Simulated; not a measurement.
# HfS: the cost of one run

Computed with an electronic-structure code (DFT PBE, scalar-relativistic, plane waves, PAW, unless a step's input says otherwise).

3 further runs of the same task are left out: 3 set aside as unsound or not needed.

## 1. The starting structure

Symmetry: P-6m2, No. 187, hexagonal system. The conventional cell has a = 3.398 Å, b = 3.398 Å, c = 3.452 Å, α = 90.00°, β = 90.00°, γ = 120.00°. Around Hf (site symmetry -6m2) lie 6 S at 2.61 Å. S (site symmetry -6m2) has 6 Hf at 2.61 Å as nearest neighbours.

Coordinates:

```cif
data_structure
_symmetry_space_group_name_H-M 'P-6m2'
_symmetry_Int_Tables_number 187
_cell_length_a 3.3980
_cell_length_b 3.3980
_cell_length_c 3.4520
_cell_angle_alpha 90.000
_cell_angle_beta 90.000
_cell_angle_gamma 120.000
_cell_volume 34.52
loop_
_atom_site_label
_atom_site_type_symbol
_atom_site_symmetry_multiplicity
_atom_site_Wyckoff_symbol
_atom_site_fract_x
_atom_site_fract_y
_atom_site_fract_z
_atom_site_occupancy
Hf1 Hf 1 a 0.00000 0.00000 0.00000 1
S1 S 1 f 0.66667 0.33333 0.50000 1
```

It goes back to an entry of the Materials Project, which need not be the stable form.

It is the result of an earlier relaxation at this level (volume 17.26 Å³/atom; gap on the mesh: none (metal)).

## 2. The grid

The energy is mapped over a normal mode and a strain (zone-centre modes of the cell shown) (x along [1 0 0], y along [1 2 0], z along [0 0 1] of the conventional cell).

First coordinate, amplitude of mode 6 (307 cm⁻¹), largest displacement in the unstrained cell: 5 values from −0.214 Å. Second coordinate, strain +e along z and -e/2 along x and y: 5 values from −7.0 %.

Nothing else is relaxed (the pattern is fixed in fractional coordinates). Energies count from the relaxed high-symmetry cell. Points are written as (first, second).

The modes come from a phonon run on the reference cell, made beforehand.

The patterns, per unit of each coordinate (Å):

| atom | x1 | y1 | z1 |
| --- | --- | --- | --- |
| Hf1 | 0.000 | -0.180 | 0.000 |
| S2 | 0.000 | 1.000 | 0.000 |

## 3. Grid point (−0.214 Å, 0.0 %)

The input, input.yaml:

```yaml
crystal:
  lattice:
    - [3.3980167136, 0.0, 0.0]
    - [-1.6990083568, 2.9427687964, 0.0]
    - [0.0, 0.0, 3.4519891521]
  atoms:
    - { symbol: Hf, position: [0.0065310368, 0.0130620736, 0.0] }
    - { symbol: S, position: [0.6303063518, 0.2606127036, 0.5] }
basis:
  ecutwfc: 420
kpoints:
  mp_grid: { grid: [15, 15, 14] }
hamiltonian:
  xc: pbe
  pseudopotentials: { kind: paw, paw: { folder: soft_1 } }
scf:
  occupations: { method: gaussian, width: 0.15 }
output:
  forces: true
  stress: true
  eigenvalues: true
```

On the command line:

```console
$ dft run input.yaml --threads 1 --pin off --max-ram 2048MiB --backend cpu --events-out ev --progress --plain --runs-dir out
```

**Question.** How long does this run take on 1 thread of Intel Xeon 6975P-C (Granite Rapids), shared host, and how much memory does it need?

About 15 s, with a peak of 0.66 GiB.
